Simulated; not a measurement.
A run of the program:

File input.yaml:

```yaml
crystal:
  lattice:
    - [-1.847839, 1.847839, 6.253389]
    - [1.847839, -1.847839, 6.253389]
    - [1.847839, 1.847839, -6.253389]
  atoms:
    - { symbol: Tl, position: [0.0, 0.0, 0.0] }
    - { symbol: Fe, position: [0.75, 0.25, 0.5], spin: 3.0 }
    - { symbol: S, position: [0.334756, 0.334756, 0.0] }
    - { symbol: S, position: [0.665244, 0.665244, 0.0] }
hamiltonian:
  xc: pbe
  pseudopotentials: { kind: paw }
magnetization:
  spin_polarized: true
kpoints:
  mp_grid: { grid: [7, 7, 7] }
scf:
  occupations: { method: fermi_dirac, width: 0.05 }
output:
  forces: true
  stress: true
  eigenvalues: true
relax:
  f_tol: 0.01
  max_steps: 40
  cell: { stress_tol: 0.05 }
```

Potentials or basis: built-in PAW.

Command:

```console
$ dft run input.yaml --threads 2 --pin off --max-ram 5632MiB --backend cpu --events-out ev --progress --plain --runs-dir out
```

Hardware: 2 threads of Arm Neoverse V2 (shared host).

Q: How long does it take, and how much memory?

A: Wall time 50 s on 2 threads of Arm Neoverse V2, with other jobs on the host, peak memory 0.45 GiB. Counts: scf iterations 47, plane waves 1689, k points 40, bands 27, ion steps 4.
